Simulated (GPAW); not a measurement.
Write an ASE script for GPAW 26.7.0 that does the following.

```
Task                : relaxation of cell and atoms
Functional          : PBEsol
Potentials or basis : PAW data sets generated in the run's folder for this functional
Cutoff              : 800 eV
Basis               : pw
k mesh              : 7 × 7 × 4
Occupations         : fermi-dirac, width 0.05 eV
Spin                : no spin polarisation
Maxiter             : 150
Optimizer           : BFGS
Fmax                : 0.02 eV/Å
Max steps           : 60
Convergence         : density=1e-05 forces=0.0001
```

SiC (Moissanite):

```
CELL_PARAMETERS angstrom
3.07600 0.00000 0.00000
-1.53800 2.66389 0.00000
0.00000 0.00000 5.04800
ATOMIC_POSITIONS crystal
Si 0.66667 0.33333 0.50000
Si 0.33333 0.66667 0.00000
C 0.66667 0.33333 0.88500
C 0.33333 0.66667 0.38500
```

These files were run (other wordings do the same):

run.py

```python
from ase import Atoms
from ase.filters import FrechetCellFilter
from ase.io import write
from ase.optimize import BFGS
from gpaw import GPAW, PW, setup_paths

setup_paths.insert(0, '.')

atoms = Atoms(['Si', 'Si', 'C', 'C'],
              cell=[[3.076, 0.0, 0.0],
                    [-1.538, 2.663894142, 0.0],
                    [0.0, 0.0, 5.048]],
              scaled_positions=[[0.6666666667, 0.3333333333, 0.5],
                                [0.3333333333, 0.6666666667, 0.0],
                                [0.6666666667, 0.3333333333, 0.885],
                                [0.3333333333, 0.6666666667, 0.385]],
              pbc=True)

calc = GPAW(mode=PW(800),
            xc='PBEsol',
            kpts={'size': (7, 7, 4), 'gamma': True},
            occupations={'name': 'fermi-dirac', 'width': 0.05},
            nbands=18,
            convergence={'density': 1e-05, 'forces': 0.0001},
            maxiter=150,
            txt='gpaw.txt')
atoms.calc = calc
opt = BFGS(FrechetCellFilter(atoms), trajectory='relax.traj', logfile='-')
done = opt.run(fmax=0.02, steps=60)
calc.write('gs.gpw')
write('result.traj', atoms)
print('Converged:', done)
print('Cell:', atoms.cell.cellpar().round(4))
print('Volume:', round(atoms.get_volume(), 4))
print(atoms.get_scaled_positions().round(5))
```

Potentials or basis: PAW data sets generated in the run's folder for this functional, pw.

Launch:

```bash
$ gpaw-setup -f PBEsol C Si
$ OMP_NUM_THREADS=1 python run.py
```

It gave:

- Relaxed volume: 10.39 Å³/atom
- Relaxed cell: a = 3.082 Å, b = 3.082 Å, c = 5.054 Å, α = 90.00°, β = 90.00°, γ = 120.00°
- Space group after relaxing (to 0.05 Å): P6_3mc (No. 186)
- Energy gained by relaxing: 9.4 meV/atom
- Ionic steps: 6
- Pressure after relaxing: 0.0 GPa
- Largest force after relaxing: 0.017 eV/Å
- Band gap on the k mesh: 2.45 eV, indirect (least direct gap 3.90 eV)

Caveat: the real-space grid changes only in steps as the cell moves; an odd mesh through Γ misses points on the zone boundary, where band edges often lie.

Wall time 120 s on 1 thread of Arm Neoverse V1 (shared host), peak memory 0.23 GiB.
